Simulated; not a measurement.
# LaSe (Fm-3m): an equation of state far from equilibrium

How does LaSe (Fm-3m) respond to strong compression and slight expansion?

Method: DFT PBEsol, scalar-relativistic, plane waves, PAW.

### 1 The structure to begin with

Symmetry: Fm-3m, No. 225, cubic system. Conventional cell: a = 6.019 Å, b = 6.019 Å, c = 6.019 Å, α = 90.00°, β = 90.00°, γ = 90.00°. La (site symmetry m-3m) is surrounded by 6 Se at 3.01 Å. Se (site symmetry m-3m) has 6 La at 3.01 Å as nearest neighbours.

As a file:

```
CELL_PARAMETERS angstrom
0.00000 3.00945 3.00945
3.00945 0.00000 3.00945
3.00945 3.00945 0.00000
ATOMIC_POSITIONS crystal
La 0.00000 0.00000 0.00000
Se 0.50000 0.50000 0.50000
```

This cell comes from an earlier session at PBEsol: 27.256 Å³/atom at 0.00 GPa, on a 12×12×12 mesh.

### 2 Volume × 0.96

Contents of input.yaml:

```yaml
crystal:
  lattice:
    - [0.0, 2.9687783606, 2.9687783606]
    - [2.9687783606, 0.0, 2.9687783606]
    - [2.9687783606, 2.9687783606, 0.0]
  atoms:
    - { symbol: La, position: [0.0, 0.0, 0.0] }
    - { symbol: Se, position: [0.5, 0.5, 0.5] }
basis:
  ecutwfc: 420
  ecutrho_ratio: 4
kpoints:
  mp_grid: { grid: [14, 14, 14] }
hamiltonian:
  xc: pbesol
scf:
  occupations: { method: gaussian, width: 0.05 }
output:
  forces: true
  stress: true
  eigenvalues: true
```

On the command line:

```
$ dft run input.yaml --threads 1 --pin off --max-ram 2560MiB --backend cpu --events-out ev --progress --plain --runs-dir out
```

Output, shortened:

```text
Warning: RAYON_NUM_THREADS=1 ignored (pool sized by the plan → 1); use --threads N
[...]
Pseudopotentials: kind: paw
Pseudopotential: La, paw, valence charge 11, recommended cutoff 420 eV (normal), La.paw
Pseudopotential: Se, paw, valence charge 16, recommended cutoff 420 eV (normal), Se.paw
Functional definition: PBEsol
[...]
Crystal: 2 atoms, lattice volume = 52.332 Å³
Basis set: ecut = 420 eV, 965 PW (Γ), exchange–correlation on 60×60×60 points (8 copies of the dense FFT grid, shifted against one another)
Bands: 18, of which v1, the nominal top of the filled ones, is band 14 counted from 1 (13 counted from 0)
Symmetry: 48 space group operations
Space group: Fm-3m (ITA 225), of the structure as read, at distance tolerance 3.7e-5 Å
k-points: 104 of 2744
[...]
SCF iter   1: F=—  HF=-11589.516534 eV  |F-HF|=—  |Δ(HF+E_count)|=         —  Δρ=2.10e-3  dr2=2.94e-3  ethr=1.77e-3  ⟨swp⟩=4.1  Hψ=7545  notcnv=0
[...]
SCF iter   6: F=-11589.515024 eV  HF=-11589.515024 eV  |F-HF|=1.36e-8  |Δ(HF+E_count)|=   1.51e-7  Δρ=8.48e-6  dr2=4.61e-8  ethr=3.70e-10  ⟨swp⟩=6.6  Hψ=8692  notcnv=0
[...]
SCF converged after 6 iterations
Free energy (F): -11589.515024 eV
[...]
E sigma→0 (E₀):  -11589.514159 eV
Entropy (-TS):   -0.001730 eV (-0.865 meV/atom)
Fermi energy:    12.847458 eV
[...]
--- Forces (eV/Å), atoms counted from 1 ---
  atom   1  La    -0.00000000     0.00000000    -0.00000000
  atom   2  Se     0.00000000     0.00000000    -0.00000000
[...]
--- Stress (GPa, compression-positive) ---
        3.484184      -0.000000       0.000000
       -0.000000       3.484184       0.000000
       -0.000000       0.000000       3.484184
  P = ⅓ Tr σ = 3.4842 GPa (34.842 kbar)
--- Band table (eV; the first three rows and the last of 104) ---
  k-point 0: bands = ["-35.6110", "-35.6110", "-35.6002", "-35.6002", "-35.6002", "-20.1402", "-3.7076", "-3.7076", "-3.7076", "-1.3643", "9.9625", "9.9625", "9.9625", "12.9556", "12.9556", "12.9556", "13.9448", "13.9448"]
[...]
```

Run time: 2.6 s. Hardware: 1 thread of Intel Xeon 6975P-C (Granite Rapids), shared host; peak memory 0.45 GiB.

In short: volume 26.166 Å³/atom, pressure 3.48 GPa, no gap.

### 3 Volume × 1.04

Contents of input.yaml:

```yaml
crystal:
  lattice:
    - [0.0, 3.0490542005, 3.0490542005]
    - [3.0490542005, 0.0, 3.0490542005]
    - [3.0490542005, 3.0490542005, 0.0]
  atoms:
    - { symbol: La, position: [0.0, 0.0, 0.0] }
    - { symbol: Se, position: [0.5, 0.5, 0.5] }
basis:
  ecutwfc: 420
  ecutrho_ratio: 4
kpoints:
  mp_grid: { grid: [12, 12, 12] }
hamiltonian:
  xc: pbesol
scf:
  occupations: { method: gaussian, width: 0.05 }
output:
  forces: true
  stress: true
  eigenvalues: true
```

On the command line:

```
$ dft run input.yaml --threads 1 --pin off --max-ram 2560MiB --backend cpu --events-out ev --progress --plain --runs-dir out
```

Output, shortened:

```text
Warning: RAYON_NUM_THREADS=1 ignored (pool sized by the plan → 1); use --threads N
[...]
[... 4 set-up lines as earlier in the session ...]
[...]
Crystal: 2 atoms, lattice volume = 56.692 Å³
Basis set: ecut = 420 eV, 1067 PW (Γ), exchange–correlation on 60×60×60 points (8 copies of the dense FFT grid, shifted against one another)
Bands: 18, of which v1, the nominal top of the filled ones, is band 14 counted from 1 (13 counted from 0)
[... 1 set-up line as earlier in the session ...]
Space group: Fm-3m (ITA 225), of the structure as read, at distance tolerance 3.8e-5 Å
k-points: 72 of 1728
[...]
SCF iter   1: F=—  HF=-11589.524437 eV  |F-HF|=—  |Δ(HF+E_count)|=         —  Δρ=2.43e-3  dr2=5.00e-3  ethr=1.77e-3  ⟨swp⟩=4.0  Hψ=5167  notcnv=0
[...]
SCF iter   7: F=-11589.522118 eV  HF=-11589.522118 eV  |F-HF|=1.01e-9  |Δ(HF+E_count)|=   4.66e-9  Δρ=2.28e-6  dr2=2.01e-9  ethr=3.70e-10  ⟨swp⟩=6.2  Hψ=5818  notcnv=0
[...]
SCF converged after 7 iterations
Free energy (F): -11589.522118 eV
[...]
E sigma→0 (E₀):  -11589.521311 eV
Entropy (-TS):   -0.001614 eV (-0.807 meV/atom)
Fermi energy:    11.800052 eV
[...]
--- Forces (eV/Å), atoms counted from 1 ---
  atom   1  La    -0.00000000     0.00000000     0.00000000
  atom   2  Se     0.00000000     0.00000000     0.00000000
[...]
--- Stress (GPa, compression-positive) ---
       -2.769955       0.000000       0.000000
        0.000000      -2.769955      -0.000000
       -0.000000      -0.000000      -2.769955
  P = ⅓ Tr σ = -2.7700 GPa (-27.700 kbar)
--- Band table (eV; the first three rows and the last of 72) ---
  k-point 0: bands = ["-36.7056", "-36.7056", "-36.6967", "-36.6967", "-36.6967", "-21.4742", "-5.0449", "-5.0449", "-5.0449", "-2.3046", "8.8748", "8.8748", "8.8748", "11.9022", "11.9022", "11.9022", "12.7268", "12.7822"]
[...]
```

It took 2.3 s on 1 thread of Intel Xeon 6975P-C (Granite Rapids), shared host; peak memory 0.44 GiB.

Read off: volume 28.346 Å³/atom, pressure -2.77 GPa, a metal on this mesh.

### 4 Volume × 0.92

Contents of input.yaml:

```yaml
crystal:
  lattice:
    - [0.0, 2.9269590104, 2.9269590104]
    - [2.9269590104, 0.0, 2.9269590104]
    - [2.9269590104, 2.9269590104, 0.0]
  atoms:
    - { symbol: La, position: [0.0, 0.0, 0.0] }
    - { symbol: Se, position: [0.5, 0.5, 0.5] }
basis:
  ecutwfc: 420
  ecutrho_ratio: 4
kpoints:
  mp_grid: { grid: [14, 14, 14] }
hamiltonian:
  xc: pbesol
scf:
  occupations: { method: gaussian, width: 0.05 }
output:
  forces: true
  stress: true
  eigenvalues: true
```

On the command line:

```
$ dft run input.yaml --threads 1 --pin off --max-ram 2560MiB --backend cpu --events-out ev --progress --plain --runs-dir out
```

Output, shortened:

```text
Warning: RAYON_NUM_THREADS=1 ignored (pool sized by the plan → 1); use --threads N
[...]
[... 4 set-up lines as earlier in the session ...]
[...]
Crystal: 2 atoms, lattice volume = 50.151 Å³
Basis set: ecut = 420 eV, 941 PW (Γ), exchange–correlation on 60×60×60 points (8 copies of the dense FFT grid, shifted against one another)
Bands: 18, of which v1, the nominal top of the filled ones, is band 14 counted from 1 (13 counted from 0)
[... 2 set-up lines as earlier in the session ...]
k-points: 104 of 2744
[...]
SCF iter   1: F=—  HF=-11589.440544 eV  |F-HF|=—  |Δ(HF+E_count)|=         —  Δρ=2.05e-3  dr2=2.40e-3  ethr=1.77e-3  ⟨swp⟩=4.1  Hψ=7542  notcnv=0
[...]
SCF iter   6: F=-11589.439257 eV  HF=-11589.439257 eV  |F-HF|=7.11e-9  |Δ(HF+E_count)|=   3.13e-8  Δρ=7.08e-6  dr2=2.77e-8  ethr=3.70e-10  ⟨swp⟩=6.6  Hψ=8704  notcnv=0
[...]
SCF converged after 6 iterations
Free energy (F): -11589.439257 eV
[...]
E sigma→0 (E₀):  -11589.438394 eV
Entropy (-TS):   -0.001726 eV (-0.863 meV/atom)
Fermi energy:    13.442040 eV
[...]
--- Forces (eV/Å), atoms counted from 1 ---
  atom   1  La    -0.00000000     0.00000000    -0.00000000
  atom   2  Se     0.00000000    -0.00000000    -0.00000000
[...]
--- Stress (GPa, compression-positive) ---
        7.810118      -0.000000       0.000000
       -0.000000       7.810118       0.000000
        0.000000       0.000000       7.810118
  P = ⅓ Tr σ = 7.8101 GPa (78.101 kbar)
--- Band table (eV; the first three rows and the last of 104) ---
  k-point 0: bands = ["-34.9948", "-34.9948", "-34.9828", "-34.9828", "-34.9828", "-19.4036", "-2.9650", "-2.9650", "-2.9650", "-0.8272", "10.5781", "10.5781", "10.5781", "13.5421", "13.5421", "13.5421", "14.5943", "14.5943"]
[...]
```

Run time: 2.5 s. Hardware: 1 thread of Intel Xeon 6975P-C (Granite Rapids), shared host; peak memory 0.42 GiB.

In short: volume 25.076 Å³/atom, pressure 7.81 GPa, metallic.

### 5 Volume × 0.88

input.yaml: that of step 4 with these lines changed.

```diff
@@ -2,5 +2,5 @@
   lattice:
-    - [0.0, 2.9269590104, 2.9269590104]
-    - [2.9269590104, 0.0, 2.9269590104]
-    - [2.9269590104, 2.9269590104, 0.0]
+    - [0.0, 2.883909242, 2.883909242]
+    - [2.883909242, 0.0, 2.883909242]
+    - [2.883909242, 2.883909242, 0.0]
   atoms:
```

On the command line:

```
$ dft run input.yaml --threads 1 --pin off --max-ram 2560MiB --backend cpu --events-out ev --progress --plain --runs-dir out
```

Output, shortened:

```text
Warning: RAYON_NUM_THREADS=1 ignored (pool sized by the plan → 1); use --threads N
[...]
[... 4 set-up lines as earlier in the session ...]
[...]
Crystal: 2 atoms, lattice volume = 47.971 Å³
Basis set: ecut = 420 eV, 941 PW (Γ), exchange–correlation on 60×60×60 points (8 copies of the dense FFT grid, shifted against one another)
Bands: 18, of which v1, the nominal top of the filled ones, is band 14 counted from 1 (13 counted from 0)
[... 1 set-up line as earlier in the session ...]
Space group: Fm-3m (ITA 225), of the structure as read, at distance tolerance 3.6e-5 Å
k-points: 104 of 2744
[...]
SCF iter   1: F=—  HF=-11589.298704 eV  |F-HF|=—  |Δ(HF+E_count)|=         —  Δρ=2.14e-3  dr2=2.20e-3  ethr=1.77e-3  ⟨swp⟩=4.2  Hψ=7567  notcnv=0
[...]
SCF iter   6: F=-11589.297541 eV  HF=-11589.297541 eV  |F-HF|=3.35e-9  |Δ(HF+E_count)|=   2.08e-9  Δρ=6.13e-6  dr2=1.87e-8  ethr=3.70e-10  ⟨swp⟩=6.6  Hψ=8364  notcnv=0
[...]
SCF converged after 6 iterations
Free energy (F): -11589.297541 eV
[...]
E sigma→0 (E₀):  -11589.296678 eV
Entropy (-TS):   -0.001725 eV (-0.863 meV/atom)
Fermi energy:    14.083893 eV
[...]
--- Forces (eV/Å), atoms counted from 1 ---
  atom   1  La    -0.00000000     0.00000000     0.00000000
  atom   2  Se     0.00000000    -0.00000000    -0.00000000
[...]
--- Stress (GPa, compression-positive) ---
       13.217638      -0.000000       0.000000
        0.000000      13.217638       0.000000
        0.000000      -0.000000      13.217638
  P = ⅓ Tr σ = 13.2176 GPa (132.176 kbar)
--- Band table (eV; the first three rows and the last of 104) ---
  k-point 0: bands = ["-34.3254", "-34.3254", "-34.3119", "-34.3119", "-34.3119", "-18.6143", "-2.1650", "-2.1650", "-2.1650", "-0.2356", "11.2500", "11.2500", "11.2500", "14.1753", "14.1753", "14.1753", "15.2975", "15.2975"]
[...]
```

Run time: 2.4 s. Hardware: 1 thread of Intel Xeon 6975P-C (Granite Rapids), shared host; peak memory 0.45 GiB.

Read off: volume 23.985 Å³/atom, pressure 13.22 GPa, metallic.

### 6 Volume × 0.84

input.yaml: that of step 5 with these lines changed.

```diff
@@ -2,5 +2,5 @@
   lattice:
-    - [0.0, 2.883909242, 2.883909242]
-    - [2.883909242, 0.0, 2.883909242]
-    - [2.883909242, 2.883909242, 0.0]
+    - [0.0, 2.8395343503, 2.8395343503]
+    - [2.8395343503, 0.0, 2.8395343503]
+    - [2.8395343503, 2.8395343503, 0.0]
   atoms:
```

On the command line:

```
$ dft run input.yaml --threads 1 --pin off --max-ram 2560MiB --backend cpu --events-out ev --progress --plain --runs-dir out
```

Output, shortened:

```text
Warning: RAYON_NUM_THREADS=1 ignored (pool sized by the plan → 1); use --threads N
[...]
[... 4 set-up lines as earlier in the session ...]
[...]
Crystal: 2 atoms, lattice volume = 45.790 Å³
Basis set: ecut = 420 eV, 893 PW (Γ), exchange–correlation on 54×54×54 points (8 copies of the dense FFT grid, shifted against one another)
Bands: 18, of which v1, the nominal top of the filled ones, is band 14 counted from 1 (13 counted from 0)
[... 2 set-up lines as earlier in the session ...]
k-points: 104 of 2744
[...]
SCF iter   1: F=—  HF=-11589.074593 eV  |F-HF|=—  |Δ(HF+E_count)|=         —  Δρ=2.32e-3  dr2=2.14e-3  ethr=1.77e-3  ⟨swp⟩=4.2  Hψ=7592  notcnv=0
[...]
SCF iter   6: F=-11589.073304 eV  HF=-11589.073304 eV  |F-HF|=5.26e-9  |Δ(HF+E_count)|=   2.50e-7  Δρ=1.07e-5  dr2=5.02e-8  ethr=3.70e-10  ⟨swp⟩=7.2  Hψ=9081  notcnv=0
[...]
SCF converged after 6 iterations
Free energy (F): -11589.073304 eV
[...]
E sigma→0 (E₀):  -11589.072443 eV
Entropy (-TS):   -0.001722 eV (-0.861 meV/atom)
Fermi energy:    14.779413 eV
[...]
--- Forces (eV/Å), atoms counted from 1 ---
  atom   1  La    -0.00000000     0.00000000     0.00000000
  atom   2  Se     0.00000000    -0.00000000    -0.00000000
[...]
--- Stress (GPa, compression-positive) ---
       19.990776       0.000000      -0.000000
        0.000000      19.990776      -0.000000
       -0.000000       0.000000      19.990776
  P = ⅓ Tr σ = 19.9908 GPa (199.908 kbar)
--- Band table (eV; the first three rows and the last of 104) ---
  k-point 0: bands = ["-33.5957", "-33.5957", "-33.5806", "-33.5806", "-33.5806", "-17.7672", "-1.3007", "-1.3007", "-1.3007", "0.4200", "11.9859", "11.9859", "11.9859", "14.8615", "14.8615", "14.8615", "16.0615", "16.0615"]
[...]
```

Run time: 2.5 s. Hardware: 1 thread of Intel Xeon 6975P-C (Granite Rapids), shared host; peak memory 0.44 GiB.

Read off: volume 22.895 Å³/atom, pressure 19.99 GPa, no gap.

### 7 Volume × 0.8

input.yaml: that of step 6 with these lines changed.

```diff
@@ -2,5 +2,5 @@
   lattice:
-    - [0.0, 2.8395343503, 2.8395343503]
-    - [2.8395343503, 0.0, 2.8395343503]
-    - [2.8395343503, 2.8395343503, 0.0]
+    - [0.0, 2.793727399, 2.793727399]
+    - [2.793727399, 0.0, 2.793727399]
+    - [2.793727399, 2.793727399, 0.0]
   atoms:
```

On the command line:

```
$ dft run input.yaml --threads 1 --pin off --max-ram 2560MiB --backend cpu --events-out ev --progress --plain --runs-dir out
```

Output, shortened:

```text
Warning: RAYON_NUM_THREADS=1 ignored (pool sized by the plan → 1); use --threads N
[...]
[... 4 set-up lines as earlier in the session ...]
[...]
Crystal: 2 atoms, lattice volume = 43.610 Å³
Basis set: ecut = 420 eV, 869 PW (Γ), exchange–correlation on 54×54×54 points (8 copies of the dense FFT grid, shifted against one another)
Bands: 18, of which v1, the nominal top of the filled ones, is band 14 counted from 1 (13 counted from 0)
[... 1 set-up line as earlier in the session ...]
Space group: Fm-3m (ITA 225), of the structure as read, at distance tolerance 3.5e-5 Å
k-points: 104 of 2744
[...]
SCF iter   1: F=—  HF=-11588.747113 eV  |F-HF|=—  |Δ(HF+E_count)|=         —  Δρ=2.59e-3  dr2=2.45e-3  ethr=1.77e-3  ⟨swp⟩=4.2  Hψ=7586  notcnv=0
[...]
SCF iter   6: F=-11588.745558 eV  HF=-11588.745558 eV  |F-HF|=3.13e-8  |Δ(HF+E_count)|=   4.72e-8  Δρ=7.38e-6  dr2=3.16e-8  ethr=3.70e-10  ⟨swp⟩=7.3  Hψ=8888  notcnv=0
[...]
SCF converged after 6 iterations
Free energy (F): -11588.745558 eV
[...]
E sigma→0 (E₀):  -11588.744702 eV
Entropy (-TS):   -0.001711 eV (-0.856 meV/atom)
Fermi energy:    15.536240 eV
[...]
--- Forces (eV/Å), atoms counted from 1 ---
  atom   1  La    -0.00000000     0.00000000    -0.00000000
  atom   2  Se     0.00000000    -0.00000000     0.00000000
[...]
--- Stress (GPa, compression-positive) ---
       28.499610      -0.000000       0.000000
        0.000000      28.499610       0.000000
       -0.000000      -0.000000      28.499610
  P = ⅓ Tr σ = 28.4996 GPa (284.996 kbar)
--- Band table (eV; the first three rows and the last of 104) ---
  k-point 0: bands = ["-32.7983", "-32.7983", "-32.7814", "-32.7814", "-32.7814", "-16.8572", "-0.3642", "-0.3642", "-0.3642", "1.1514", "12.7950", "12.7950", "12.7950", "15.6081", "15.6081", "15.6081", "16.8951", "16.8951"]
[...]
```

Wall time 2.3 s (1 thread of Intel Xeon 6975P-C (Granite Rapids), shared host); peak memory 0.44 GiB.

This gives: volume 21.805 Å³/atom, pressure 28.50 GPa, no gap.

### 8 All volumes together

```tsv
volume (Å³/atom)	energy above the lowest (meV/atom)	pressure (GPa)	gap on the mesh (eV)	space group
21.805	398.1	28.5	0.00	Fm-3m
22.895	234.2	20.0	0.00	Fm-3m
23.985	122.1	13.2	0.00	Fm-3m
25.076	51.2	7.8	0.00	Fm-3m
26.166	13.4	3.5	0.00	Fm-3m
27.256	0.0	0.0	0.00	Fm-3m
28.346	9.8	-2.8	0.00	Fm-3m
```

### 9 Summary of results

| quantity | value |
| --- | --- |
| range of pressure | -2.8 to 28.5 GPa |
| V0 (fit) | 27.30 Å³/atom |
| B0 (fit) | 76 GPa |
| B0′ (fit) | 4.49 |

What this shows: A third-order Birch-Murnaghan fit follows the points with an rms miss of 0.34 meV/atom. The k mesh is not the same at all volumes. Symmetry fixes shape and sites, so only the volume changes. Other structures may be lower in enthalpy at these pressures. Spin polarisation wasn't allowed in this run.
